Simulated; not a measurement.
MgO2: equation of state with PBEsol

Crystal: MgO2.

```xyz
3
Lattice="1.6048 0.9265 3.4940 -1.6048 0.9265 3.4940 0.0000 -1.8530 3.4940" Properties=species:S:1:pos:R:3 pbc="T T T"
Mg    0.0000    0.0000    0.0000
O     0.0000    0.0000    5.9874
O     0.0000    0.0000    4.4945
```

The cell comes from a database or a generator and needn't be the stable form of this composition.

```
Program             : unnamed code
Task                : equation of state
Functional          : PBEsol
Potentials or basis : all-electron LAPW, scalar-relativistic
Basis error allowed : 0.002 eV/atom
k mesh              : 10 × 10 × 10
Occupations         : fermi-dirac, width 0.05 eV
Spin                : no spin polarisation
```

```json
{"Equilibrium volume": "10.01 Å³/atom", "Bulk modulus at fixed shape and positions": "140 GPa", "Pressure derivative of the bulk modulus": "4.2"}
```

Energy against volume, from the lowest point:
```tsv
volume (Å³/atom)	energy (meV/atom)
9.766	2.70
9.974	0.00
10.182	1.15
10.390	5.76
10.598	13.48
10.805	23.99
11.013	37.00
```

All runs of the series together: 2.3 min on 2 threads of Arm Neoverse V1, on a shared host.

Caveat: the cell was scaled at fixed shape and fractional positions, which overstates the stiffness of a crystal with free parameters, most of all of layers and chains.
